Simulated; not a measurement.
# BaThF6 (P-6m2): zero-pressure volume and bulk modulus with RPBE

One table from this session's results is given with a row withheld; the runs are named, their logs left out.

Computed with an electronic-structure code (DFT RPBE, scalar-relativistic, plane waves, PAW, unless a step's input says otherwise).

5 further runs of the same task are left out: 5 set aside as unsound or not needed.

### The system as given

It takes space group P-6m2 (No. 187, hexagonal). The conventional cell has a = 4.272 Å, b = 4.272 Å, c = 7.854 Å, α = 90.00°, β = 90.00°, γ = 120.00°. Ba (site symmetry -6m2) has 5 F at 2.47 to 2.77 Å as nearest neighbours. F (site symmetry -6m2) has 3 Ba at 2.47 Å as nearest neighbours. Around F (site symmetry -6m2) lie 3 Th at 2.47 Å. Around F (site symmetry 3m) lie 7 F at 2.32 to 2.72 Å and 3 Th at 2.72 Å and 1 Ba at 2.77 Å. Around F (site symmetry 3m) lie 1 Th at 2.20 Å. Around Th (site symmetry -6m2) lie 5 F at 2.20 to 2.47 Å.

As a file:

```xyz
8
Lattice="4.2717 0.0000 0.0000 -2.1359 3.6994 0.0000 0.0000 0.0000 7.8540" Properties=species:S:1:pos:R:3 pbc="T T T"
Ba    2.1359    1.2331    0.0000
F     0.0000    0.0000    0.0000
F     0.0000    0.0000    3.9270
F     2.1359    1.2331    2.7686
F     0.0000    2.4663    1.7262
F     0.0000    2.4663    6.1278
F     2.1359    1.2331    5.0854
Th    0.0000    2.4663    3.9270
```

This cell comes from an earlier session at PBE: 15.514 Å³/atom at -0.01 GPa, on a 6×6×4 mesh, mesh gap 5.11 eV.

Set-up of the first run:

input.yaml

```yaml
crystal:
  lattice:
    - [4.2717161812, 0.0, 0.0]
    - [-2.1358580906, 3.6994147307, 0.0]
    - [0.0, 0.0, 7.8539919421]
  atoms:
    - { symbol: Ba, position: [0.6666666667, 0.3333333333, 0.0] }
    - { symbol: F, position: [0.0, 0.0, 0.0] }
    - { symbol: F, position: [0.0, 0.0, 0.5] }
    - { symbol: F, position: [0.6666666667, 0.3333333333, 0.3525134781] }
    - { symbol: F, position: [0.3333333333, 0.6666666667, 0.2197810404] }
    - { symbol: F, position: [0.3333333333, 0.6666666667, 0.7802189596] }
    - { symbol: F, position: [0.6666666667, 0.3333333333, 0.6474865219] }
    - { symbol: Th, position: [0.3333333333, 0.6666666667, 0.5] }
basis:
  ecutwfc: 420
  ecutrho_ratio: 4
kpoints:
  mp_grid: { grid: [6, 6, 4] }
hamiltonian:
  xc: rpbe
scf:
  occupations: { method: gaussian, width: 0.05 }
output:
  forces: true
  stress: true
  eigenvalues: true
relax:
  f_tol: 0.02
  max_steps: 40
  cell: { stress_tol: 0.2, fix: [volume] }
```

Command:

```console
$ dft run input.yaml --threads 8 --pin off --max-ram 12288MiB --backend cpu --events-out ev --progress --plain --runs-dir out
```

Steps of the session up to this table: At the given cell; Stepping to 15.872 Å³/atom; Stepping to 16.291 Å³/atom; Volume × 0.98 of the new zero; Volume × 1.02 of the new zero; Volume × 0.96 of the new zero; Volume × 1.04 of the new zero.

One table of the session follows, with a row left open; its other results are not shown here.

It belongs to the step «Energy and pressure against volume». 

| volume (Å³/atom) | energy (meV/atom) | pressure (GPa) |
| --- | --- | --- |
| 15.639 | 5.59 | 2.84 |
| 15.965 | 1.36 | 1.35 |
| 16.291 | 0.00 | 0.01 |
| 16.617 | ? | ? |
| 16.942 | 4.49 | -2.17 |

**Question.** Estimate the row for volume (Å³/atom) = 16.617.

Worked estimate for «energy (meV/atom)». A straight line through the neighbours (16.291, 0.00) and (16.942, 4.49) gives 0.00 + (4.49 − 0.00) × (16.617 − 16.291) / (16.942 − 16.291) = 2.25; a parabola fitted to 3 rows on both sides gives 1.05.

The run gave: energy (meV/atom): 1.11; pressure (GPa): -1.14. In «energy (meV/atom)» the line misses by +1.14 and the parabola by -0.06.

Wall time of the runs with 8 atoms in the input, where recorded: PBE fixed-volume relaxation, 3.5 s; RPBE fixed-volume relaxation (7 runs), 7.4 to 9.6 s each. They ran on 8 threads of Arm Neoverse V2. Each time covers all that its run computed. The hosts were shared, and the program was a development build.
